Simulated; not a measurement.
Method: DFT PBE, scalar-relativistic, plane waves, PAW. Cutoff 420 eV, Γ-centred meshes of about 0.25 Å⁻¹ or finer for metals and 0.3 Å⁻¹ for insulators (2π included), Gaussian smearing. Collinear spin where magnetic atoms keep a moment.

A is a structure of MnAs on record, a cell as deposited in COD. B is the lowest cell that a search over 35 trial structures found without seeing A, relaxed at this level.

A.

```cif
data_structure
_symmetry_space_group_name_H-M 'P6_3/mmc'
_symmetry_Int_Tables_number 194
_cell_length_a 3.7100
_cell_length_b 3.7100
_cell_length_c 5.6910
_cell_angle_alpha 90.000
_cell_angle_beta 90.000
_cell_angle_gamma 120.000
_cell_volume 67.84
loop_
_atom_site_label
_atom_site_type_symbol
_atom_site_symmetry_multiplicity
_atom_site_Wyckoff_symbol
_atom_site_fract_x
_atom_site_fract_y
_atom_site_fract_z
_atom_site_occupancy
Mn1 Mn 2 a 0.00000 0.00000 0.00000 1
As1 As 2 c 0.33333 0.66667 0.25000 1
```

B.

```cif
data_structure
_symmetry_space_group_name_H-M 'P6_3/mmc'
_symmetry_Int_Tables_number 194
_cell_length_a 3.6562
_cell_length_b 3.6562
_cell_length_c 5.5024
_cell_angle_alpha 90.000
_cell_angle_beta 90.000
_cell_angle_gamma 120.000
_cell_volume 63.70
loop_
_atom_site_label
_atom_site_type_symbol
_atom_site_symmetry_multiplicity
_atom_site_Wyckoff_symbol
_atom_site_fract_x
_atom_site_fract_y
_atom_site_fract_z
_atom_site_occupancy
Mn1 Mn 2 a 0.00000 0.00000 0.50000 1
As1 As 2 d 0.33333 0.66667 0.75000 1
```

Problem. Relax A in the same way. Is it the structure of B, and which is lower?

Solution. A relaxes into the same structure; its volume changes by −6.1 % to 15.92 Å³/atom. A ends with ferromagnetic moments up to 2.9 μB, B has ferromagnetic moments up to 2.9 μB. The two are level, and the search found it.

Some candidate types were left out of the draw beforehand, so a known form may be missing.

Run times: 3 of the runs behind this (PBE cell relaxation; inputs of 4 atoms) needed 39 to 80 s of wall time each, on one thread of AMD EPYC 9R45 (Zen 5). Launch command: `dft run input.yaml --threads 1 --pin off --max-ram 2560MiB --backend cpu --events-out ev --progress --plain --runs-dir out`. The hosts were shared with other jobs. The program was a development build.
